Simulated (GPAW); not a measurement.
# W (Im-3m) in GPAW: notebook, part 2 of 2

GPAW 26.7.0.

## 3. Relaxation of cell and atoms, PBEsol+D3(BJ)+ATM

File run.py:

```python
from ase import Atoms
from ase.calculators.mixing import SumCalculator
from ase.filters import FrechetCellFilter
from ase.io import write
from ase.optimize import BFGS
from dftd3.ase import DFTD3
from gpaw import GPAW, PW, setup_paths

setup_paths.insert(0, '.')

atoms = Atoms(['W'],
              cell=[[-1.582345, 1.582345, 1.582345],
                    [1.582345, -1.582345, 1.582345],
                    [1.582345, 1.582345, -1.582345]],
              scaled_positions=[[0.0, 0.0, 0.0]],
              pbc=True)

calc = GPAW(mode=PW(600),
            xc='PBEsol',
            kpts={'size': (12, 12, 12), 'gamma': True},
            occupations={'name': 'fermi-dirac', 'width': 0.05},
            nbands=16,
            convergence={'density': 1e-05, 'forces': 0.0001},
            maxiter=150,
            txt='gpaw.txt')
atoms.calc = SumCalculator([calc, DFTD3(damping='d3bj', params_tweaks=dict(method='pbesol', atm=True))])
opt = BFGS(FrechetCellFilter(atoms), trajectory='relax.traj', logfile='-')
done = opt.run(fmax=0.02, steps=60)
calc.write('gs.gpw')
write('result.traj', atoms)
print('Converged:', done)
print('Cell:', atoms.cell.cellpar().round(4))
print('Volume:', round(atoms.get_volume(), 4))
print(atoms.get_scaled_positions().round(5))
```

Potentials or basis: PAW data sets generated in the run's folder for this functional, pw.

On the command line:

```
gpaw-setup -f PBEsol W
OMP_NUM_THREADS=1 python run.py
```

gpaw.txt:

```text
__  _  _
 | _ |_)|_||  |
 |__||  | ||/\| - 26.7.0

Input parameters:
  mode=PW(ecut=600.0),
  convergence={'density': 1e-05, 'forces': 0.0001},
  kpts=MonkhorstPack(size=(12, 12, 12), gamma=True),
  maxiter=150,
  nbands=16,
  occupations=Occupations(name='fermi-dirac', width=0.05),
  xc=XC(name='PBEsol')

Diagonalizing LCAO Hamiltonian
Converting LCAO to pw mode

       W

Atoms  # Å, Bohr magnetons
|   | symbol |        x |        y |        z |    initial magnetic moments |
|---|--------|----------|----------|----------|-----------------------------|
| 0 |      W | 0.000000 | 0.000000 | 0.000000 | ( 0.0000,  0.0000,  0.0000) |

Unit cell  # Å
| periodic |         x |         y |         z |  lengths |     angles |
|----------|-----------|-----------|-----------|----------|------------|
|      yes | -1.582345 |  1.582345 |  1.582345 | 2.740702 | 109.471221 |
|      yes |  1.582345 | -1.582345 |  1.582345 | 2.740702 | 109.471221 |
|      yes |  1.582345 |  1.582345 | -1.582345 | 2.740702 | 109.471221 |

Number of symmetries: 48
Symmetry operations  # r_c * U_cc + t_c -> r_c
|    | kind |            matrix            |
|----|------|------------------------------|
|  0 |  σ   |  1, 1, 1,  0, 0,-1,  0,-1, 0 |
|  1 |  C4  |  1, 1, 1,  0, 0,-1, -1, 0, 0 |
|  2 |  C2  |  1, 1, 1,  0,-1, 0,  0, 0,-1 |
|  3 |  S6  |  1, 1, 1,  0,-1, 0, -1, 0, 0 |
|  4 |  S6  |  1, 1, 1, -1, 0, 0,  0, 0,-1 |
|  5 |  C4  |  1, 1, 1, -1, 0, 0,  0,-1, 0 |
|  6 |  E   |  1, 0, 0,  0, 1, 0,  0, 0, 1 |
|  7 |  σ   |  1, 0, 0,  0, 1, 0, -1,-1,-1 |
|  8 |  σ   |  1, 0, 0,  0, 0, 1,  0, 1, 0 |
[... 149 lines left out ...]
SCF iterations
|iter     | |      energy | eigst |  dens |force |
|---------|-|-------------|-------|-------|------|
|iter:   1| |  -12.665651 | -0.15 |       |      |
|iter:   2| |  -12.625067 | -3.31 | -1.22 |      |
|iter:   3| |  -12.416386 | -2.19 | -1.25 |      |
|iter:   4| |  -12.417737 | -3.88 | -1.96 |      |
|iter:   5| |  -12.418437c| -5.01 | -2.35 |      |
|iter:   6| |  -12.418433c| -6.85 | -3.83 |      |
|iter:   7| |  -12.418434c| -8.46c| -4.22 |      |
|iter:   8| |  -12.418434c| -8.39c| -5.14c|      |
|iter:   9| |  -12.418434c| -9.80c| -5.91c|-23.91c|

Converged in 9 steps
Energy contributions relative to reference atoms: (reference = -438642.771174)

Energy contributions:
  Kinetic:           4.944168
  Coulomb:          -6.730807
  Zero:             -0.031263
  External:          0.000000
  Xc:              -10.598078
  Entropy:          -0.004908
  Spinorbit:         0.000000
  ----------------------------
  Free energy:     -12.420888
  Extrapolated:    -12.418434
[... 27 lines left out ...]
Stress tensor  # eV/Ang^3
|         x |         y |         z |
|-----------|-----------|-----------|
|  0.020491 | -0.000000 | -0.000000 |
| -0.000000 |  0.020491 |  0.000000 |
| -0.000000 |  0.000000 |  0.020491 |

Forces  # eV/Ang
|        x |        y |        z |
|----------|----------|----------|
| -0.00000 | -0.00000 | -0.00000 |  # W    0

Interpolating wave functions to new cell

       W

Atoms  # Å, Bohr magnetons
|   | symbol |         x |         y |        z |    initial magnetic moments |
|---|--------|-----------|-----------|----------|-----------------------------|
| 0 |      W | -0.000000 | -0.000000 | 0.000000 | ( 0.0000,  0.0000,  0.0000) |

Unit cell  # Å
| periodic |         x |         y |         z |  lengths |     angles |
|----------|-----------|-----------|-----------|----------|------------|
|      yes | -1.561658 |  1.561658 |  1.561658 | 2.704872 | 109.471221 |
|      yes |  1.561658 | -1.561658 |  1.561658 | 2.704872 | 109.471221 |
|      yes |  1.561658 |  1.561658 | -1.561658 | 2.704872 | 109.471221 |

Number of symmetries: 48
Symmetry operations  # r_c * U_cc + t_c -> r_c
|    | kind |            matrix            |
|----|------|------------------------------|
|  0 |  σ   |  1, 1, 1,  0, 0,-1,  0,-1, 0 |
|  1 |  C4  |  1, 1, 1,  0, 0,-1, -1, 0, 0 |
|  2 |  C2  |  1, 1, 1,  0,-1, 0,  0, 0,-1 |
|  3 |  S6  |  1, 1, 1,  0,-1, 0, -1, 0, 0 |
|  4 |  S6  |  1, 1, 1, -1, 0, 0,  0, 0,-1 |
|  5 |  C4  |  1, 1, 1, -1, 0, 0,  0,-1, 0 |
|  6 |  E   |  1, 0, 0,  0, 1, 0,  0, 0, 1 |
|  7 |  σ   |  1, 0, 0,  0, 1, 0, -1,-1,-1 |
|  8 |  σ   |  1, 0, 0,  0, 0, 1,  0, 1, 0 |
[... 149 lines left out ...]
SCF iterations
|iter     | |      energy | eigst |  dens |force |
|---------|-|-------------|-------|-------|------|
|iter:   1| |  -12.438241 | -1.03 |       |      |
|iter:   2| |  -12.432155 | -4.30 | -1.76 |      |
|iter:   3| |  -12.405199 | -3.18 | -1.80 |      |
|iter:   4| |  -12.406105 | -5.00 | -2.74 |      |
|iter:   5| |  -12.406556c| -6.17 | -3.01 |      |
|iter:   6| |  -12.406557c| -8.24c| -4.24 |      |
|iter:   7| |  -12.406557c| -7.73c| -4.61 |      |
|iter:   8| |  -12.406557c| -9.39c| -6.14c|      |
|iter:   9| |  -12.406557c|-10.21c| -6.50c|-25.55c|

Converged in 9 steps
Energy contributions relative to reference atoms: (reference = -438642.771174)

Energy contributions:
  Kinetic:          11.041542
  Coulomb:         -11.857397
  Zero:             -0.034839
  External:          0.000000
  Xc:              -11.553219
  Entropy:          -0.005289
  Spinorbit:         0.000000
  ----------------------------
  Free energy:     -12.409202
  Extrapolated:    -12.406557
[... 27 lines left out ...]
Stress tensor  # eV/Ang^3
|         x |         y |         z |
|-----------|-----------|-----------|
| -0.060703 |  0.000000 | -0.000000 |
|  0.000000 | -0.060703 |  0.000000 |
| -0.000000 |  0.000000 | -0.060703 |

Forces  # eV/Ang
|        x |       y |       z |
|----------|---------|---------|
| -0.00000 | 0.00000 | 0.00000 |  # W    0

Interpolating wave functions to new cell

       W

Atoms  # Å, Bohr magnetons
|   | symbol |        x |        y |         z |    initial magnetic moments |
|---|--------|----------|----------|-----------|-----------------------------|
| 0 |      W | 0.000000 | 0.000000 | -0.000000 | ( 0.0000,  0.0000,  0.0000) |

Unit cell  # Å
| periodic |         x |         y |         z |  lengths |     angles |
|----------|-----------|-----------|-----------|----------|------------|
|      yes | -1.566849 |  1.566849 |  1.566849 | 2.713863 | 109.471221 |
|      yes |  1.566849 | -1.566849 |  1.566849 | 2.713863 | 109.471221 |
|      yes |  1.566849 |  1.566849 | -1.566849 | 2.713863 | 109.471221 |

Number of symmetries: 48
Symmetry operations  # r_c * U_cc + t_c -> r_c
|    | kind |            matrix            |
|----|------|------------------------------|
|  0 |  σ   |  1, 1, 1,  0, 0,-1,  0,-1, 0 |
|  1 |  C4  |  1, 1, 1,  0, 0,-1, -1, 0, 0 |
|  2 |  C2  |  1, 1, 1,  0,-1, 0,  0, 0,-1 |
|  3 |  S6  |  1, 1, 1,  0,-1, 0, -1, 0, 0 |
|  4 |  S6  |  1, 1, 1, -1, 0, 0,  0, 0,-1 |
|  5 |  C4  |  1, 1, 1, -1, 0, 0,  0,-1, 0 |
|  6 |  E   |  1, 0, 0,  0, 1, 0,  0, 0, 1 |
|  7 |  σ   |  1, 0, 0,  0, 1, 0, -1,-1,-1 |
|  8 |  σ   |  1, 0, 0,  0, 0, 1,  0, 1, 0 |
[... 149 lines left out ...]
SCF iterations
|iter     | |      energy | eigst |  dens |force |
|---------|-|-------------|-------|-------|------|
|iter:   1| |  -12.416137 | -2.15 |       |      |
|iter:   2| |  -12.415753 | -5.40 | -2.35 |      |
|iter:   3| |  -12.414113c| -4.41 | -2.40 |      |
|iter:   4| |  -12.414173c| -6.16 | -3.33 |      |
|iter:   5| |  -12.414203c| -7.37 | -3.61 |      |
|iter:   6| |  -12.414203c| -8.38c| -4.85 |      |
|iter:   7| |  -12.414203c| -8.79c| -5.23c|      |
|iter:   8| |  -12.414203c|-10.25c| -6.67c|-25.29c|

Converged in 8 steps
Energy contributions relative to reference atoms: (reference = -438642.771174)

Energy contributions:
  Kinetic:           9.465293
  Coulomb:         -10.535399
  Zero:             -0.033814
  External:          0.000000
  Xc:              -11.307659
  Entropy:          -0.005246
  Spinorbit:         0.000000
  ----------------------------
  Free energy:     -12.416826
  Extrapolated:    -12.414203
[... 27 lines left out ...]
Stress tensor  # eV/Ang^3
|         x |         y |         z |
|-----------|-----------|-----------|
| -0.039088 |  0.000000 | -0.000000 |
|  0.000000 | -0.039088 |  0.000000 |
| -0.000000 |  0.000000 | -0.039088 |

Forces  # eV/Ang
|       x |        y |       z |
|---------|----------|---------|
| 0.00000 | -0.00000 | 0.00000 |  # W    0

# Writing to gs.gpw (mode='')
```

What came out:

```yaml
Free_energy: -13.1023 eV
Relaxed_volume: 15.39 Å³/atom
Relaxed_cell: a = 2.714 Å, b = 2.714 Å, c = 2.714 Å, α = 109.47°, β = 109.47°, γ = 109.47°
Space_group_after_relaxing_to_0.05_Å: Im-3m (No. 229)
Energy_gained_by_relaxing: 13.5 meV/atom
Ionic_steps: 3
Pressure_after_relaxing: -0.1 GPa
Band_gap_on_the_k_mesh: none (metal or under the smearing width)
Dispersion_energy_per_atom: -0.685 eV
```

The path:
| step | energy change (eV) | largest force (eV/Å) | pressure (GPa) | volume (Å³) |
| --- | --- | --- | --- | --- |
| 1 | 0.0000 | 0.0000 | -9.31 | 15.85 |
| 2 | -0.0120 | 0.0000 | 3.27 | 15.23 |
| 3 | -0.0135 | 0.0000 | -0.08 | 15.39 |

Final structure:
```xyz
1
Lattice="-1.5668 1.5668 1.5668 1.5668 -1.5668 1.5668 1.5668 1.5668 -1.5668" Properties=species:S:1:pos:R:3 pbc="T T T"
W     0.0000    0.0000    0.0000
```

Caveat: the real-space grid changes only in steps as the cell moves; pairwise dispersion overbinds metals, which lowers pressure and volume.

## 4. Relaxation of cell and atoms, PBEsol+D4

run.py, as its differences from that of step 3:

```diff
@@ -5,3 +5,3 @@
 from ase.optimize import BFGS
-from dftd3.ase import DFTD3
+from dftd4.ase import DFTD4
 from gpaw import GPAW, PW, setup_paths
@@ -25,3 +25,3 @@
             txt='gpaw.txt')
-atoms.calc = SumCalculator([calc, DFTD3(damping='d3bj', params_tweaks=dict(method='pbesol', atm=True))])
+atoms.calc = SumCalculator([calc, DFTD4(method='pbesol')])
 opt = BFGS(FrechetCellFilter(atoms), trajectory='relax.traj', logfile='-')
```

Potentials or basis: PAW data sets generated in the run's folder for this functional, pw.

On the command line:

```
gpaw-setup -f PBEsol W
OMP_NUM_THREADS=1 python run.py
```

gpaw.txt:

```text
__  _  _
 | _ |_)|_||  |
 |__||  | ||/\| - 26.7.0

Input parameters:
  mode=PW(ecut=600.0),
  convergence={'density': 1e-05, 'forces': 0.0001},
  kpts=MonkhorstPack(size=(12, 12, 12), gamma=True),
  maxiter=150,
  nbands=16,
  occupations=Occupations(name='fermi-dirac', width=0.05),
  xc=XC(name='PBEsol')

Diagonalizing LCAO Hamiltonian
Converting LCAO to pw mode

       W

Atoms  # Å, Bohr magnetons
|   | symbol |        x |        y |        z |    initial magnetic moments |
|---|--------|----------|----------|----------|-----------------------------|
| 0 |      W | 0.000000 | 0.000000 | 0.000000 | ( 0.0000,  0.0000,  0.0000) |

Unit cell  # Å
| periodic |         x |         y |         z |  lengths |     angles |
[... 488 lines left out ...]
|----------|-----------|-----------|-----------|----------|------------|
|      yes | -1.570383 |  1.570383 |  1.570383 | 2.719984 | 109.471221 |
|      yes |  1.570383 | -1.570383 |  1.570383 | 2.719984 | 109.471221 |
|      yes |  1.570383 |  1.570383 | -1.570383 | 2.719984 | 109.471221 |
[... 163 lines left out ...]
SCF iterations
|iter     | |      energy | eigst |  dens |force |
|---------|-|-------------|-------|-------|------|
|iter:   1| |  -12.418690 | -2.37 |       |      |
|iter:   2| |  -12.418467 | -5.63 | -2.47 |      |
|iter:   3| |  -12.417529c| -4.64 | -2.51 |      |
|iter:   4| |  -12.417566c| -6.40 | -3.45 |      |
|iter:   5| |  -12.417584c| -7.61c| -3.73 |      |
|iter:   6| |  -12.417584c| -8.64c| -4.97 |      |
|iter:   7| |  -12.417584c| -9.03c| -5.35c|      |
|iter:   8| |  -12.417584c|-10.48c| -6.79c|-25.15c|

Converged in 8 steps
Energy contributions relative to reference atoms: (reference = -438642.771174)

Energy contributions:
  Kinetic:           8.410009
  Coulomb:          -9.649114
  Zero:             -0.033167
  External:          0.000000
  Xc:              -11.142713
  Entropy:          -0.005197
  Spinorbit:         0.000000
  ----------------------------
  Free energy:     -12.420183
  Extrapolated:    -12.417584
[... 24 lines left out ...]
No gap
No difference between direct/indirect transitions

Stress tensor  # eV/Ang^3
|         x |         y |         z |
|-----------|-----------|-----------|
| -0.024860 |  0.000000 |  0.000000 |
|  0.000000 | -0.024860 |  0.000000 |
|  0.000000 |  0.000000 | -0.024860 |

Forces  # eV/Ang
|        x |       y |       z |
|----------|---------|---------|
| -0.00000 | 0.00000 | 0.00000 |  # W    0

# Writing to gs.gpw (mode='')
```

What came out:

```
Free energy                            : -12.8497 eV
Relaxed volume                         : 15.49 Å³/atom
Relaxed cell                           : a = 2.720 Å, b = 2.720 Å, c = 2.720 Å, α = 109.47°, β = 109.47°, γ = 109.47°
Space group after relaxing (to 0.05 Å) : Im-3m (No. 229)
Energy gained by relaxing              : 7.9 meV/atom
Ionic steps                            : 3
Pressure after relaxing                : 0.0 GPa
Band gap on the k mesh                 : none (metal or under the smearing width)
Dispersion energy per atom             : -0.430 eV
```

The path:
```csv
step,energy change (eV),largest force (eV/Å),pressure (GPa),volume (Å³)
1,0.0000,0.0000,-7.15,15.85
2,-0.0070,0.0000,2.45,15.37
3,-0.0079,0.0000,-0.05,15.49
```

Final structure:
```cif
data_structure
_symmetry_space_group_name_H-M 'P 1'
_symmetry_Int_Tables_number 1
_cell_length_a 2.7200
_cell_length_b 2.7200
_cell_length_c 2.7200
_cell_angle_alpha 109.471
_cell_angle_beta 109.471
_cell_angle_gamma 109.471
_cell_volume 15.49
loop_
_atom_site_label
_atom_site_type_symbol
_atom_site_fract_x
_atom_site_fract_y
_atom_site_fract_z
_atom_site_occupancy
W1 W 0.00000 0.00000 0.00000 1
```

Levels at points of the mesh, in eV from the Fermi level:
```tsv
k point	band 3	band 4	band 5	band 6	band 7	band 8	band 9	band 10	band 11	band 12
(0.00, 0.00, 0.00)	-37.63	-37.63	-9.65	-1.20	-1.20	-1.20	2.34	2.34	14.94	14.94
(0.50, 0.50, 0.00)	-38.08	-37.64	-6.34	-3.61	0.84	2.26	3.26	6.44	11.53	11.76
(0.50, 0.50, 0.50)	-38.59	-38.59	-5.96	-5.96	5.41	5.41	5.41	8.52	8.52	8.52
```

Caveat: the real-space grid changes only in steps as the cell moves; pairwise dispersion overbinds metals, which lowers pressure and volume. The run has no spin-orbit coupling, so splittings on W are missing.

## 5. The runs side by side

```csv
level,gap on the mesh (eV),pressure (GPa),relaxed volume (Å³/atom)
PBEsol+D3(BJ),none,-0.1,15.31
PBEsol+D3(BJ)+ATM,none,-0.1,15.39
PBEsol+D4,none,0.0,15.49
```

Alike in all rows: task relaxation of cell and atoms; potentials or basis PAW data sets generated in the run's folder for this functional, pw; no spin polarisation; cell relaxed; k mesh 12 × 12 × 12; cutoff (eV) 600; smearing fermi-dirac 0.05 eV.

Caveats: the real-space grid changes only in steps as the cell moves; pairwise dispersion overbinds metals, which lowers pressure and volume.

Total energies depend on the potentials used, so only differences within one code and one set of settings carry meaning.
